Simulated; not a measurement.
## BW: do energies and stresses tell the same story?

These are results of DFT r2SCAN, scalar-relativistic, plane waves, PAW, not measurements.

Cutoff 500 eV; k points 14×14×14 on the computed 4-atom cell (Γ-centred); Gaussian smearing, width 0.10 eV; no spin polarisation.

Relaxed cell: Cmcm, a = 3.162 Å, b = 8.457 Å, c = 3.095 Å, α = 90.00°, β = 90.00°, γ = 90.00°, 4 atoms in the primitive cell. Whether it is the stable form of this composition wasn't checked.

Energies at zero smearing and pressures from the stress tensor, at volumes with shape and atoms relaxed:
```
V (Å³/atom) E − E(first) (meV/atom) P (GPa)
      9.724                     0.00    25.24
     10.035                   -35.33    11.64
     10.345                   -46.26     0.00
     10.655                   -36.31    -9.97
     10.966                    -8.50   -18.49
```

**Question.** Check P = −dE/dV between neighbouring volumes, and get the bulk modulus from the pressures alone.

**Answer.** With 1 eV/Å³ = 160.2 GPa:
| middle V (Å³/atom) | −ΔE/ΔV (GPa) | mean P (GPa) |
| --- | --- | --- |
| 9.879 | 18.237 | 18.438 |
| 10.190 | 5.646 | 5.818 |
| 10.500 | -5.136 | -4.986 |
| 10.810 | -14.361 | -14.230 |

The two differ by 0.20 GPa at most. The mean of two end pressures misses the average over a step by about ΔV² P″/12, up to 0.18 GPa here; with that taken off 0.02 GPa remains. Around V = 10.345 Å³/atom, the two neighbours give B = −V ΔP/ΔV = 10.345 × 21.61 / 0.621 = 360.1 GPa, against B0 = 358.6 GPa from the Birch–Murnaghan fit of the energies.

Spin–orbit coupling is left out, which can shift energies with elements as heavy as these.

Cost: 6 runs of about 22 core-minutes in all, on Arm Neoverse V1 (shared hosts).